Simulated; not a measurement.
# Cu3N under changes of volume

One of the cells (13.794 Å³/atom); the others are scaled copies at fixed shape and fractional positions:

```
CELL_PARAMETERS angstrom
3.80700 0.00000 0.00000
0.00000 3.80700 0.00000
0.00000 0.00000 3.80700
ATOMIC_POSITIONS crystal
Cu 0.00000 0.00000 0.50000
Cu 0.00000 0.50000 0.00000
Cu 0.50000 0.00000 0.00000
N 0.00000 0.00000 0.00000
```

| Quantity | Value |
| --- | --- |
| Program | unnamed code |
| Functional | PBE |
| Potentials or basis | all-electron LAPW, scalar-relativistic |
| Cutoff | 444 eV (chosen from the basis error) |
| Basis error allowed | 0.001 eV/atom |
| k mesh | 7 × 7 × 7 |
| Occupations | fermi-dirac, width 0.05 eV |
| Spin | no spin polarisation |

| volume (Å³/atom) | energy over the lowest point (meV/atom) | pressure (GPa) | gap on the mesh (eV) |
| --- | --- | --- | --- |
| 12.966 | 31.91 | 10.7 | 0.87 |
| 13.242 | ? | ? | ? |
| 13.518 | 6.30 | 4.4 | 0.93 |
| 13.794 | 1.00 | 1.8 | 0.96 |
| 14.070 | 0.00 | -0.6 | 1.00 |
| 14.346 | 2.83 | -2.7 | 1.03 |
| 14.622 | 9.08 | -4.6 | 1.06 |

Problem. What does the run at 13.242 Å³/atom give?

Solution. Energy over the lowest point 16.41 meV/atom; pressure 7.4 GPa; gap on the mesh 0.90 eV.

Worked out: A Birch-Murnaghan fit of order 3 (a polynomial in V^(-2/3)) to the other rows has its minimum at 14.00 Å³/atom with B0 = V·E''(V) = 116 GPa and B' = 4.8. It gives 16.41 meV/atom at 13.242 Å³/atom, against the run's 16.41, and -dE/dV = 7.4 GPa, against 7.4. A straight line through the other rows of the gap, of slope 1.6 eV per unit of ln V, gives 0.90 eV, against the run's 0.90.

Energies are extrapolated to zero smearing.

Caveats: an odd mesh through Γ misses points on the zone boundary, where band edges often lie.

Cost: 7 timed runs behind this (PBE single point; inputs of 4 atoms) needed 20 to 22 s of wall time each (median 21 s), on 2 threads of Intel Xeon at 2.5 GHz (Skylake/Cascade Lake). Launch command: `dft run input.yaml --threads 2 --pin off --max-ram 6144MiB --backend cpu --events-out ev --progress --plain --runs-dir out`. The hosts were shared, so the times are rough. The program was a development build.
